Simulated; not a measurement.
Crystal: TiPd.

```
Pd Ti
1.0
     3.18000    0.00000    0.00000
     0.00000    3.18000    0.00000
     0.00000    0.00000    3.18000
Pd Ti
1 1
Direct
  0.00000 0.00000 0.00000
  0.50000 0.50000 0.50000
```

| Item | Value |
| --- | --- |
| Program | unnamed code |
| Task | relaxation of cell and atoms |
| Functional | HSE06 |
| Potentials or basis | built-in PAW |
| Cutoff | 420 eV (not typed: the program's choice for these potentials) |
| k mesh | 4 × 4 × 4 |
| Occupations | fermi-dirac, width 0.05 eV |
| Spin | no spin polarisation |

At the start: volume 16.08 Å³/atom.

Question: Where does the relaxation end?

Answer: It ends after 4 steps and the volume is 15.63 Å³/atom (-2.8 %); space group Pm-3m (No. 221, to 0.05 Å).

The path:
```csv
step,energy change (eV),largest force (eV/Å),volume (Å³)
1,0.0000,0.0000,32.16
2,-0.0132,0.0000,31.32
3,-0.0133,0.0000,31.27
4,-0.0124,0.0000,31.27
```

Final structure:
```yaml
crystal:
  lattice:
    - [3.15044, 0.00000, 0.00000]
    - [0.00000, 3.15044, 0.00000]
    - [0.00000, 0.00000, 3.15044]
  atoms:
    - { symbol: Pd, position: [0.00000, 0.00000, 0.00000] }
    - { symbol: Ti, position: [0.50000, 0.50000, 0.50000] }
```

Caveat: the k mesh is coarse (spacing up to 0.49 Å⁻¹), so the values aren't converged, least of all with exact exchange; the plane-wave basis is chosen anew once the cell has moved, so the energies of steps on either side of that aren't comparable; the PAW data sets come from PBE, with cores solved anew for the run's functional, which leaves a small shift of forces and pressure.

The HSE06 cell relaxation behind this (2 atoms in its input) took 30 s on 2 threads of AMD EPYC 7R43 (Zen 3), with a peak memory of 0.69 GiB. The command was `dft run input.yaml --threads 2 --pin off --max-ram 5632MiB --backend cpu --events-out ev --progress --plain --runs-dir out`. The host was shared, and the program was a development build.
